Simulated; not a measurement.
Computed with an electronic-structure code, DFT PBE, scalar-relativistic, plane waves, PAW.

Cutoff 420 eV; k points 8×8×8 on the computed 4-atom cell (Γ-centred); Gaussian smearing, width 0.10 eV; no spin polarisation.

```
Mg Sc
1.0
     4.74711   -0.09026    0.09026
    -0.09026    4.70270   -0.01936
     0.09026   -0.01936    4.70270
Mg Sc
3 1
Direct
  0.52276 0.51581 0.00330
  0.47724 0.00330 0.51581
  0.00000 0.48725 0.48725
  0.00000 0.99363 0.99363
```

Q: Is this geometry at equilibrium? Which atom feels the largest force?

A: It isn't. Atom 2 (Mg) feels (0.29, -0.03, -0.24) eV/Å, 0.376 eV/Å in size, and symmetry-related atoms feel the same size.

Q: Give all forces and the stress.

A:
| atom | Fx | Fy | Fz |
| --- | --- | --- | --- |
| Mg1 | -0.288 | -0.241 | -0.025 |
| Mg2 | 0.288 | -0.025 | -0.241 |
| Mg3 | 0.000 | 0.108 | 0.108 |
| Sc4 | 0.000 | 0.159 | 0.159 |
Stress (GPa, compression positive):
```
-3.92  1.15 -1.15
 1.15 -4.02  0.21
-1.15  0.21 -4.02
```

Spin polarisation was left out, and a magnetic state may lie lower.

The PBE single point behind this (4 atoms in its input) needed 14 s (wall time) on one thread (processor not recorded). The command was `dft run input.yaml --threads 1 --pin off --max-ram 1331MiB --backend cpu --events-out ev --progress --plain --runs-dir out`. The program was a development build.
